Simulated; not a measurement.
# VO2 (C2/m): band structure with r2SCAN

Aim: the band structure of VO2 with r2SCAN.

Everything below comes from runs of the program. Logs are shortened: lines on timing, memory, paths and dates and some standing lists are left out, and cuts for length are marked.

### 1 The crystal as given

It takes space group C2/m (No. 12, monoclinic). Conventional cell: a = 12.030 Å, b = 3.693 Å, c = 6.420 Å, α = 90.00°, β = 106.10°, γ = 90.00°. Around V (site symmetry m) lie 5 O at 1.83 to 1.92 Å. Around V (site symmetry m) lie 1 O at 1.66 Å. O (site symmetry m) has 4 V at 1.97 to 2.18 Å as nearest neighbours. Around O (site symmetry m) lie 3 V at 1.83 to 1.96 Å. O (site symmetry m) is surrounded by 1 V at 1.66 Å. O (site symmetry m) is surrounded by 3 V at 1.92 to 1.97 Å.

### 2 Band structure, r2SCAN, collinear spin, ferromagnetic start

Input file input.yaml:

```yaml
crystal:
  lattice:
    - [6.015, -1.8465, 0.0]
    - [6.015, 1.8465, 0.0]
    - [-1.7803600742, 0.0, 6.1682021697]
  atoms:
    - { symbol: V, position: [0.098, 0.098, 0.7], spin: 2.0 }
    - { symbol: V, position: [0.902, 0.902, 0.3], spin: 2.0 }
    - { symbol: V, position: [0.195, 0.195, 0.275], spin: 2.0 }
    - { symbol: V, position: [0.805, 0.805, 0.725], spin: 2.0 }
    - { symbol: O, position: [0.262, 0.262, 0.627] }
    - { symbol: O, position: [0.738, 0.738, 0.373] }
    - { symbol: O, position: [0.066, 0.066, 0.405] }
    - { symbol: O, position: [0.934, 0.934, 0.595] }
    - { symbol: O, position: [0.137, 0.137, 0.009] }
    - { symbol: O, position: [0.863, 0.863, 0.991] }
    - { symbol: O, position: [0.358, 0.358, 0.271] }
    - { symbol: O, position: [0.642, 0.642, 0.729] }
hamiltonian:
  xc: r2scan
  pseudopotentials: { kind: paw }
magnetization:
  spin_polarized: true
kpoints:
  mp_grid: { grid: [8, 8, 5] }
  band_path:
    path:
      - [[0.0, 0.0, 0.0], [0.5, 0.5, 1.0], [-0.914796534, -0.914796534, 2.0667543307], [0.5, 0.5, 0.5], [0.2887847709, 0.7112152291, 0.5]]
      - [[-0.2887847709, 0.2887847709, -0.5], [0.0, 0.0, -0.5], [1.914796534, 1.914796534, -1.0667543307]]
      - [[0.5, 0.5, 1.0], [0.391662365, 0.608337635, 1.0]]
      - [[-0.391662365, 0.391662365, 0.0], [0.0, 0.0, 0.0], [0.0, 0.5, 0.5]]
      - [[0.0, 0.5, 0.0], [0.0, 0.0, 0.0]]
    npoints: 10
scf:
  occupations: { method: fermi_dirac, width: 0.05 }
  n_extra_bands: 30
output:
  forces: true
  stress: true
  eigenvalues: true
  fatbands: false
  write_density: true
  write_potential: true
  elf: true
  volumetric_format: npy
```

Potentials or basis: built-in PAW.

Run with:

```
$ dft run input.yaml --threads 4 --pin off --max-ram 11264MiB --backend cpu --events-out ev --progress --plain --runs-dir out
```

Standard output:

```text
Warning: RAYON_NUM_THREADS=4 ignored (pool sized by the plan → 4); use --threads N
scf.n_extra_bands = 30 over 50 filled bands (N_el = 100.0): the run solves 80 bands
Engine: dft, x86_64-unknown-linux-gnu
Pseudopotentials: kind: paw
Pseudopotential: V, paw, valence charge 13, recommended cutoff 500 eV (meta_gga), V.paw
Pseudopotential: O, paw, valence charge 6, recommended cutoff 500 eV (meta_gga), O.paw
Functional definition: r2SCAN
  parameter k0 = 0.174
  parameter k1 = 0.065
  parameter a1 = 4.9479
  exchange = r2scan_x(k0 = k0, k1 = k1, a1 = a1)
  correlation = r2scan_c
Crystal: 12 atoms, lattice volume = 137.017 Å³
Basis set: ecut = 500 eV, 3465 PW (Γ), exchange–correlation on 192×192×192 points (64 copies of the dense FFT grid, shifted against one another)
Bands: 80, of which v1, the nominal top of the filled ones, is band 50 counted from 1 (49 counted from 0)
Symmetry: 4 space group operations
Space group: C2/m (ITA 12), of the structure as read, at distance tolerance 5.2e-5 Å
Magnetic group: BNS 12.58 (UNI 65), of the structure as read, at distance tolerance 5.2e-5 Å
k-points: 93 of 320
Non-local potential: V, projectors of the file, l = 0: 3, l = 1: 2, l = 2: 3, l = 3: 1
Non-local potential: O, projectors of the file, l = 0: 2, l = 1: 2, l = 2: 1
PAW form: soft (Blöchl's): semilocal exchange-correlation on the pseudo side does not see the compensation charge
PAW frozen core: V, regenerated for the run's functional (the file was generated under x = pbe(κ = 0.804, μ = 0.2195149727645171), c = pbe(β = 0.06672455060314922))
PAW frozen core: O, regenerated for the run's functional (the file was generated under x = pbe(κ = 0.804, μ = 0.2195149727645171), c = pbe(β = 0.06672455060314922))
PAW one-centre angular grid: V, 590 points (default); XC on 160 Gauss nodes
PAW one-centre angular grid: O, 302 points (default); XC on 160 Gauss nodes
Initial density: superposition of atomic densities (chi_scale 0.1, normalization cell, long waves kept (reshape's long-wave potential 0.04 eV rms))
Starting moments: Σ|m| = 8 μB on 4 of 12 sites
Initial wavefunctions: pseudopotential atomic-orbital guess
Functional: x = r2scan, c = r2scan; τ floored in thin density (d = 2e-4 eV/Å³)
SCF iter   1: F=—  HF=-16226.612365 eV  |F-HF|=—  |Δ(HF+E_count)|=         —  Δρ=5.06e-2 (↑4.20e-2 ↓5.06e-2)  dr2=6.20e0  dr2_τ=3.74e-1  dr2_m=1.35e0  M=4.000 μB ∫|m|=6.485 μB  β_m=0.60  ethr=3.10e-3  ⟨swp⟩=6.2  Hψ=55119  notcnv=0  defer=756
Mixer restart at iter 1: flushing history
preconditioner: auto → Kerker (q_TF=auto, 2.589 Å⁻¹)  [metal: Δε(μ)=0.001 eV  Ē_g=15.237 eV  σ=0.050 eV  W_gap=0.01  n_scr=40 (ndim 8)  ℏωp=26.2 eV  f_vac=0.055  D(μ)=5.10/eV (n_scr^D=44)]
spin=Collinear: Kerker preconditioning applied to the charge; magnetization (m = ρ↑ − ρ↓) channel mixes plain (no charge-response kernel on spin).
SCF iter   2: F=—  HF=-16225.964563 eV  |F-HF|=—  |Δ(HF+E_count)|=   6.48e-1  Δρ=2.86e-2 (↑2.48e-2 ↓2.86e-2)  dr2=3.15e0  dr2_τ=3.93e-2  dr2_m=2.56e-1  M=4.000 μB ∫|m|=6.525 μB  β_m=1.00  ethr=3.10e-3  ⟨swp⟩=2.5  Hψ=22225  notcnv=0  defer=3603  κ⁻¹=1.0e0(r=1)
[... 20 lines left out ...]
SCF iter  22: F=—  HF=-16226.738443 eV  |F-HF|=—  |Δ(HF+E_count)|=   6.99e-8  Δρ=3.69e-6 (↑3.69e-6 ↓3.17e-6)  dr2=5.47e-8  dr2_τ=1.16e-9  dr2_m=7.77e-10  M=4.000 μB ∫|m|=5.280 μB  β_m=1.00  ethr=1.10e-10  ⟨swp⟩=1.9  Hψ=21791  notcnv=0  defer=3688  κ⁻¹=1.2e-4(r=8)
SCF iter  23: F=-16226.738443 eV  HF=-16226.738443 eV  |F-HF|=3.84e-9  |Δ(HF+E_count)|=   4.14e-8  Δρ=3.17e-6 (↑3.17e-6 ↓2.14e-6)  dr2=2.56e-8  dr2_τ=5.46e-10  dr2_m=3.57e-9  M=4.000 μB ∫|m|=5.280 μB  ethr=5.47e-11  ⟨swp⟩=13.2  Hψ=100963  notcnv=0
SCF 1 converged in 23 iterations: F = -16226.738443 eV  dr2 = 2.56e-8
this state was not tested for a lower state beside it, because the mixer in use, unlike msr1, does not test its closes by its own steps (another_mixer; see scf.mixing.algorithm and scf.lower_state_search)
NSCF: frozen V_eff on 105 k-points
SCF converged after 23 iterations
Magnetization: 4.0000 μB (52.0000 up, 48.0000 down)
Absolute magnetization: 5.2800 μB (∫|ρ↑−ρ↓|, with the PAW one-centre terms)
Spin contamination: 0.1156 ħ² per cell (⟨S²⟩ above its minimum at these occupations)
Per-site moments (μB) at R_I (Å): [(0.9550790590753466, 0.7528192397962182), (0.9550790590753472, 0.7528192397962186), (0.6684793146943953, 0.6830934210042258), (0.6684793146943956, 0.6830934210042258), (-0.0295957624924945, 0.8138369778082939), (-0.029595762492494543, 0.8138369778082939), (-0.08958444266884896, 0.7528192397962182), (-0.0895844426688487, 0.7528192397962186), (-0.10502849631925268, 0.6830934210042258), (-0.10502849631925275, 0.6830934210042258), (-0.057537995783495346, 0.7902090628715592), (-0.05753799578349517, 0.7902090628715591)]
Free energy (F): -16226.738443 eV
Harris-Foulkes:  -16226.738443 eV  (|F-HF|=3.84e-9)
Internal energy: -16226.710588 eV  (E = F + TS)
E sigma→0 (E₀):  -16226.724515 eV
Entropy (-TS):   -0.027855 eV (-2.321 meV/atom)
Fermi energy:    8.797668 eV
--- Per-component energies (eV) ---
  E_band       = -1199.438173
  E_kinetic    = 2749.754774
  E_local      = -9319.144466  (includes V_loc(G=0)·N_el)
  E_nonlocal   = 182.868590
  E_hartree    = 3879.903890
  E_xc         = -1092.549312
  E_vxc        = -1580.701694  (∫ρ·V_xc dr)
  E_paw        = -5755.128883  (= ΣΔE_a)
  E_vpaw       = -1095.638040  (= ΣTr[D̂ρ^β])
  E_aug_tail   = 0.009166  (compensation charges beyond the density's cutoff)
  E_vtau       = 103.609333  (kinetic-family band-sum trace: ∫τ·v_τ [+ j·A + Jᵃ·Aᵃ] dr)
  E_ewald      = -6871.105696
  E_core_change = -1.318651  (= ΣΔE_core)
  E_smearing   = -0.027855  (= −TS)
  E_closure    = 0.000000  (closes the sum)
  Σ components = -16226.738443   (vs F -16226.738443, Δ=0.00e0)
--- Forces (eV/Å), atoms counted from 1 ---
  atom   1  V      0.60479387     0.00000000    -0.09978877
  atom   2  V     -0.60479387     0.00000000     0.09978877
  atom   3  V      0.71327706     0.00000000     1.75796379
  atom   4  V     -0.71327706     0.00000000    -1.75796379
  atom   5  O      0.28095144     0.00000000     2.12873041
  atom   6  O     -0.28095144     0.00000000    -2.12873041
  atom   7  O      0.03268644     0.00000000    -3.07922698
  atom   8  O     -0.03268644     0.00000000     3.07922698
  atom   9  O     -0.71049474     0.00000000     0.18947111
  atom  10  O      0.71049474     0.00000000    -0.18947111
  atom  11  O      0.10854849     0.00000000     0.19116516
  atom  12  O     -0.10854849     0.00000000    -0.19116516
  max |Σ_I F_I| component: 2.22e-16 eV/Å
--- Stress (GPa, compression-positive) ---
       -2.841224       0.000000       0.497072
        0.000000      -6.154085       0.000000
        0.497245       0.000000       7.790728
  P = ⅓ Tr σ = -0.4015 GPa (-4.015 kbar)
--- Band table (eV; the first three rows and the last of 186) ---
  k-point 0 ↑: bands = ["-59.9300", "-59.9171", "-59.8713", "-59.8687", "-32.8281", "-32.7820", "-32.7654", "-32.6717", "-32.6273", "-32.6083", "-32.6029", "-32.6014", "-32.5282", "-32.5106", "-32.4731", "-32.4619", "-12.4895", "-11.3546", "-11.1981", "-11.1450", "-10.9730", "-10.7539", "-10.7136", "-10.4256", "1.2296", "1.8765", "1.9312", "2.0244", "2.1992", "2.2212", "2.8399", "2.8651", "3.3378", "3.3495", "3.6988", "3.8192", "4.1336", "4.5706", "4.6212", "4.6401", "4.8226", "5.1590", "5.2337", "5.4349", "5.4631", "5.4665", "6.0059", "6.5167", "7.9566", "7.9628", "8.4125", "8.6899", "9.0449", "9.2664", "9.7068", "9.9048", "10.1301", "10.4443", "11.0109", "11.0507", "11.2747", "11.2814", "11.6902", "11.7164", "12.0475", "12.4507", "12.6864", "13.2964", "14.0734", "17.9035", "18.2281", "18.9079", "19.2881", "21.4282", "21.8447", "22.6280", "22.8536", "23.4341", "23.6940", "23.8007"]
  k-point 1 ↑: bands = ["-59.9299", "-59.9172", "-59.8714", "-59.8686", "-32.8176", "-32.7978", "-32.7541", "-32.6721", "-32.6309", "-32.6085", "-32.6050", "-32.6011", "-32.5286", "-32.5102", "-32.4734", "-32.4618", "-12.4381", "-11.4109", "-11.2346", "-11.1242", "-11.0074", "-10.7814", "-10.6478", "-10.4153", "1.2904", "1.6866", "1.8743", "1.9031", "2.1817", "2.6520", "2.8157", "2.8738", "3.3437", "3.4576", "3.6414", "3.8379", "4.2216", "4.4707", "4.5134", "4.6208", "4.9321", "5.0214", "5.1392", "5.3483", "5.4448", "5.8188", "5.9536", "6.4777", "8.0059", "8.0350", "8.3855", "8.6002", "8.8884", "9.2077", "9.7052", "9.9478", "10.1649", "10.4704", "11.0081", "11.0325", "11.2099", "11.2934", "11.5007", "11.7213", "11.9001", "12.4857", "12.9800", "13.4187", "14.2919", "17.2552", "18.4617", "19.0171", "19.6093", "21.3161", "21.8209", "22.3381", "23.0522", "23.3088", "23.6266", "23.6627"]
  k-point 2 ↑: bands = ["-59.9298", "-59.9173", "-59.8716", "-59.8685", "-32.8120", "-32.7930", "-32.7567", "-32.6719", "-32.6347", "-32.6097", "-32.6088", "-32.6006", "-32.5293", "-32.5095", "-32.4737", "-32.4615", "-12.3394", "-11.4962", "-11.3401", "-11.0772", "-11.0171", "-10.8191", "-10.5783", "-10.4021", "1.3891", "1.5340", "1.7466", "1.8627", "2.1880", "2.7772", "2.8801", "3.0723", "3.3579", "3.6929", "3.7154", "3.9446", "3.9617", "4.3006", "4.4244", "4.5522", "4.7431", "5.1561", "5.1973", "5.2839", "5.6288", "5.8184", "5.9916", "6.4102", "8.1267", "8.1929", "8.3881", "8.4071", "8.6049", "9.1086", "9.7039", "10.0021", "10.2006", "10.4729", "10.5661", "11.0797", "11.2653", "11.4531", "11.5842", "11.7278", "11.8043", "12.2203", "13.3645", "13.5275", "14.8344", "16.5209", "18.5826", "18.8753", "20.4401", "21.2112", "21.4382", "22.1973", "22.9226", "23.1590", "23.4006", "23.6159"]
  k-point 92 ↓: bands = ["-58.6185", "-58.6145", "-58.2911", "-58.2782", "-31.9911", "-31.9447", "-31.2543", "-31.1495", "-31.1377", "-31.0931", "-31.0845", "-31.0714", "-30.9858", "-30.9612", "-30.7277", "-30.6854", "-12.0945", "-11.9950", "-11.4302", "-11.3396", "-11.0503", "-10.9486", "-10.7213", "-10.4727", "1.3884", "1.7446", "2.0579", "2.0588", "2.6807", "2.8133", "2.9715", "3.0329", "3.4009", "3.6115", "3.6522", "4.0230", "4.0325", "4.3880", "4.6053", "4.7140", "4.7791", "4.9933", "5.0320", "5.4102", "5.5812", "5.8395", "6.0985", "6.2067", "10.0828", "10.1535", "10.2758", "10.4988", "10.5469", "10.6866", "11.2688", "11.3469", "11.3935", "11.5759", "11.5917", "11.6512", "11.8343", "12.0174", "12.1611", "12.4137", "12.6816", "13.0007", "13.9895", "14.3464", "15.2474", "16.5285", "17.4406", "19.8718", "20.1180", "21.0486", "22.3140", "22.9487", "23.3553", "23.8273", "23.8667", "24.3149"]
```

Wall time 1.9 min (4 threads of Intel Xeon 6975P-C (Granite Rapids), shared host); peak memory 2.3 GiB.

What came out:

| Item | Value |
| --- | --- |
| Free energy | -16226.7384 eV |
| Pressure | -0.4 GPa |
| Largest force | 3.079 eV/Å |
| Band gap on the k mesh | none (metal or under the smearing width) |
| Net moment | 4.00 μB per cell |
| Absolute moment | 5.28 μB per cell |
| Site moments | V +0.96, +0.67; O -0.03, -0.09, -0.11, -0.06 μB |

Forces on the atoms (eV/Å):
```
V    0.605  0.000 -0.100
V   -0.605  0.000  0.100
V    0.713  0.000  1.758
V   -0.713  0.000 -1.758
O    0.281  0.000  2.129
O   -0.281  0.000 -2.129
O    0.033  0.000 -3.079
O   -0.033  0.000  3.079
O   -0.710  0.000  0.189
O    0.710  0.000 -0.189
O    0.109  0.000  0.191
O   -0.109  0.000 -0.191
```

Levels at the corners of the path, in eV from the Fermi level:
Spin up:
| point | band 49 | band 50 | band 51 | band 52 | band 53 | band 54 | band 55 | band 56 |
| --- | --- | --- | --- | --- | --- | --- | --- | --- |
| Γ | -0.84 | -0.83 | -0.39 | -0.11 | 0.25 | 0.47 | 0.91 | 1.11 |
| Y | -0.95 | -0.81 | -0.48 | -0.44 | 0.17 | 0.43 | 1.02 | 1.14 |
| F | -0.85 | -0.81 | -0.41 | -0.16 | 0.23 | 0.47 | 0.91 | 1.12 |
| L | -0.76 | -0.59 | -0.51 | -0.48 | -0.27 | 0.08 | 0.98 | 1.25 |
| I | -0.70 | -0.64 | -0.40 | 0.05 | 0.23 | 0.32 | 0.63 | 0.87 |
| I1 | -0.70 | -0.64 | -0.40 | 0.05 | 0.23 | 0.32 | 0.63 | 0.87 |
| Z | -0.63 | -0.52 | -0.51 | -0.34 | -0.28 | 0.29 | 0.91 | 1.21 |
| F1 | -0.85 | -0.81 | -0.41 | -0.16 | 0.23 | 0.47 | 0.91 | 1.12 |
| Y | -0.95 | -0.81 | -0.48 | -0.44 | 0.17 | 0.43 | 1.02 | 1.14 |
| X1 | -0.66 | -0.64 | -0.39 | -0.33 | 0.26 | 0.31 | 0.49 | 0.97 |
| X | -0.66 | -0.64 | -0.39 | -0.33 | 0.26 | 0.31 | 0.49 | 0.97 |
| Γ | -0.84 | -0.83 | -0.39 | -0.11 | 0.25 | 0.47 | 0.91 | 1.11 |
| N | -0.66 | -0.64 | -0.32 | -0.05 | 0.28 | 0.37 | 0.75 | 0.84 |
| M | -0.84 | -0.25 | -0.05 | 0.03 | 0.14 | 0.55 | 0.63 | 0.80 |
| Γ | -0.84 | -0.83 | -0.39 | -0.11 | 0.25 | 0.47 | 0.91 | 1.11 |
Spin down:
```tsv
point	band 46	band 47	band 48	band 49	band 50	band 51
Γ	-3.26	-2.96	-2.36	1.21	1.33	1.47
Y	-3.16	-2.76	-2.55	1.11	1.42	1.59
F	-3.18	-2.94	-2.38	1.20	1.35	1.46
L	-2.99	-2.67	-2.59	1.33	1.35	1.43
I	-3.08	-2.59	-2.53	1.24	1.31	1.49
I1	-3.08	-2.59	-2.53	1.24	1.31	1.49
Z	-3.16	-2.75	-2.43	1.30	1.31	1.43
F1	-3.18	-2.94	-2.38	1.20	1.35	1.46
Y	-3.16	-2.76	-2.55	1.11	1.42	1.59
X1	-2.80	-2.68	-2.60	1.29	1.47	1.51
X	-2.80	-2.68	-2.60	1.29	1.47	1.51
Γ	-3.26	-2.96	-2.36	1.21	1.33	1.47
N	-3.13	-2.62	-2.47	1.22	1.32	1.50
M	-2.82	-2.77	-2.68	1.17	1.45	1.65
Γ	-3.26	-2.96	-2.36	1.21	1.33	1.47
```

Caveat: the magnetic or orbital state may not be the lowest; semilocal functionals often make such compounds metallic where correlation or magnetic order opens a gap, which also shifts bond lengths; the PAW data sets come from PBE, with cores solved anew for the run's functional, which leaves a small shift of forces and pressure; forces of over 1 eV/Å show positions far from the minimum, so gaps and moduli don't describe the material at rest. With open d or f shells a metallic result of r2SCAN can be an artefact of self-interaction; +U or a hybrid may open a gap.
